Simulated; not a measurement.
ZrNBr (R-3m) from a database of computed structures, relaxed with r2SCAN+rVV10, was run under altered settings. All numbers are computed, without spin polarisation but where a row says otherwise.

```xyz
6
Lattice="1.8206 1.0511 9.7794 -1.8206 1.0511 9.7794 0.0000 -2.1023 9.7794" Properties=species:S:1:pos:R:3 pbc="T T T"
Zr    0.0000    0.0000   25.7473
Zr    0.0000    0.0000    3.5907
Br    0.0000    0.0000   17.9440
Br    0.0000    0.0000   11.3940
N     0.0000    0.0000   23.5855
N     0.0000    0.0000    5.7525
```

The base run's other keys:
```yaml
kpoints:
  mp_grid: { grid: [4, 4, 4] }
hamiltonian:
  xc: hse06
scf:
  occupations: { method: fixed }
  n_extra_bands: 5
```

It takes 17 iterations with 2163 plane waves at 420 eV and 13 k points, and leaves a mean stress of -0.34 GPa. The gap over this mesh is 2.998 eV. It ran on 4 threads of Arm Neoverse N1 (shared host).

Outcomes, with energy and stress as changes against the base:

| setting | outcome | ΔF (meV/atom) | Δ mean stress (GPa) | gap on the mesh (eV) | iterations | wall time |
| --- | --- | --- | --- | --- | --- | --- |
| PBE hybrid, exx coeff 0.2, omega 0.1 1/Å | converged | – | +0.4 | 3.059 | 17 | 45 s |
| scf.mixing.preconditioner: resta | converged | 0.0 | 0.0 | 2.998 | 18 | 49 s |

A dash marks a value that wasn't obtained or can't be compared. Stress is positive in compression. The base took 52 s.

- PBE hybrid, exx coeff 0.2, omega 0.1 1/Å. That is 20 % exact exchange, screened with ω = 0.1 1/Å, against HSE06's 25 % screened at 0.208 1/Å. The mean stress moves by +0.4 GPa and the gap on the mesh by +0.061 eV (to 3.059). Totals of different functionals aren't comparable. The program warns that on this mesh the truncation of the exchange isn't bounded, so part of the change can be an error of the mesh.

Within 1 meV an atom, 0.1 GPa and 0.005 eV of the base stay: scf.mixing.preconditioner: resta.

Spin-orbit coupling is left out.

The stress of a hybrid is loosely converged in these runs.
